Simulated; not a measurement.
Could MnPt3 exist in this structure?

Plane-wave DFT with scalar-relativistic PAW potentials. The crystal relaxes under PBE to Pm-3m with a = 3.927 Å, 15.14 Å³/atom. Collinear spin; the largest site moment is 3.80 μB.

```
Mn Pt
1.0
     3.92662    0.00000    0.00000
     0.00000    3.92662    0.00000
     0.00000    0.00000    3.92662
Mn Pt
1 3
Direct
  0.00000 0.00000 0.00000
  0.00000 0.50000 0.50000
  0.50000 0.00000 0.50000
  0.50000 0.50000 0.00000
```

**Question.** Test it against the elements, against displacements at the zone centre and against strain.

**Answer.**
- Energy over the elements: -0.340 eV/atom (PBE, standard states in the same functional, gases uncorrected)
- Optical modes at Γ: all 9 real, 124 to 209 cm⁻¹ (PBEsol, no gap at this level, so no LO-TO term)
- Least eigenvalue of the elastic tensor: 133 GPa (PBEsol, smearing 0.20 eV on a cell relaxed with it; where the run has no gap this value hangs on mesh and smearing)

It passes all three tests. So it is a local minimum against everything tried and bound against the elements. Modes at other wave vectors, other structures and decomposition into other compounds weren't tested here. The modes and the tensor belong to cells relaxed at their own level (14.53 Å³/atom for the tensor), not to the cell shown; modes and shear constants soften as a cell grows, so the larger cell shown may fail a test that the smaller one passes.

Spin-orbit coupling is left out, which matters for the bands of heavy elements. Only parallel moments were tried here.

Run times: 7 timed runs behind this needed 1.6 s to 3.2 min of wall time each (median 88 s), on 1 to 10 threads of various Arm Neoverse and Intel Xeon processors (where recorded). For example: PBEsol elastic-constant run (4 atoms), 88 s on 2 threads; PBE cell relaxation (4 atoms), 3 min on one thread; PBEsol phonon run, 3.2 min on 2 threads. Each time covers all that its run computed. Some hosts were shared, so the times are rough. The program was a development build.
